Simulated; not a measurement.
## Kick test of a cell of CdO2

It was relaxed at this level from a Materials Project cell.

Computed with an electronic-structure code, DFT PBE, scalar-relativistic, plane waves, PAW. Settings: cutoff 420 eV, Γ-centred mesh 6×6×6 on the computed 12-atom cell, Gaussian smearing of 0.02 eV; no spin polarisation.

The cell below (12 atoms, space group Pa-3 (No. 205)) is relaxed within its symmetry.

```
Cd O
1.0
     5.38930    0.00000    0.00000
     0.00000    5.38930    0.00000
     0.00000    0.00000    5.38930
Cd O
4 8
Direct
  0.50000 0.00000 0.00000
  0.00000 0.00000 0.50000
  0.00000 0.50000 0.00000
  0.50000 0.50000 0.50000
  0.08019 0.41981 0.58019
  0.41981 0.58019 0.08019
  0.58019 0.08019 0.41981
  0.91981 0.91981 0.91981
  0.08019 0.08019 0.08019
  0.41981 0.91981 0.58019
  0.58019 0.41981 0.91981
  0.91981 0.58019 0.41981
```

For the test it was strained at random (σ = 1.5 % a component), the atoms were moved at random (σ = 0.10 Å), and all was relaxed again on a coarse 4×4×4 mesh (in the run’s order of axes) with 0.10 eV smearing, with no symmetry imposed.

Task: Is the structure stable against such a distortion?

Result: It returns, within 1 meV/atom of the unmoved cell on that mesh and with the same symmetry when read at 0.1 Å. No instability shows in this cell; modes of other wave vectors, which need another repeat, aren't tested.

Wall time of the runs with 12 atoms in the input, where recorded: PBE single point, 11 s; PBE cell relaxation (2 runs), 3.4 to 7.1 min each. They ran on one thread of AMD EPYC (Zen 3). Launch command: `dft run input.yaml --threads 1 --pin off --max-ram 2560MiB --backend cpu --events-out ev --progress --plain --runs-dir out`. Each time covers all that its run computed. The hosts were shared, and the program was a development build.
